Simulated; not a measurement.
(001) slab cut from the bulk of ZrSi, Cmcm (No. 63); the slab's formula is ZrSi:

```xyz
10
Lattice="3.7715 0.0000 0.0000 -1.8858 4.9807 0.0000 0.0000 0.0000 22.5402" Properties=species:S:1:pos:R:3 pbc="T T T"
Zr    1.8858    1.4457    7.5000
Si    1.8858    4.1978    7.5000
Zr    0.0000    3.5350    9.3850
Si    0.0000    0.7829    9.3850
Zr    1.8858    1.4457   11.2701
Si    1.8858    4.1978   11.2701
Zr    0.0000    3.5350   13.1551
Si    0.0000    0.7829   13.1551
Zr    1.8858    1.4457   15.0402
Si    1.8858    4.1978   15.0402
```

Level of theory: DFT PBE, scalar-relativistic, plane waves, PAW. Plane waves to 420 eV, a k mesh through Γ of 10×7×1 on the computed 10-atom cell and Gaussian smearing (0.10 eV); no spin polarisation. The cell repeats along c with a dipole correction in the vacuum.

(1) What forces act on the atoms?

## Answers

(1)
| atom | Fx (eV/Å) | Fy (eV/Å) | Fz (eV/Å) |
| --- | --- | --- | --- |
| Zr1 | -0.002 | -0.715 | 1.124 |
| Si2 | 0.000 | 0.763 | -0.595 |
| Zr3 | 0.001 | -0.037 | -0.201 |
| Si4 | 0.001 | -0.005 | -0.542 |
| Zr5 | 0.002 | -0.102 | 0.000 |
| Si6 | -0.002 | 0.089 | 0.000 |
| Zr7 | 0.001 | -0.037 | 0.201 |
| Si8 | 0.001 | -0.005 | 0.542 |
| Zr9 | -0.002 | -0.715 | -1.124 |
| Si10 | 0.000 | 0.763 | 0.595 |

Cost: 1 run of about 0.64 core-minutes, on Intel Xeon 6975P-C (Granite Rapids) (shared hosts).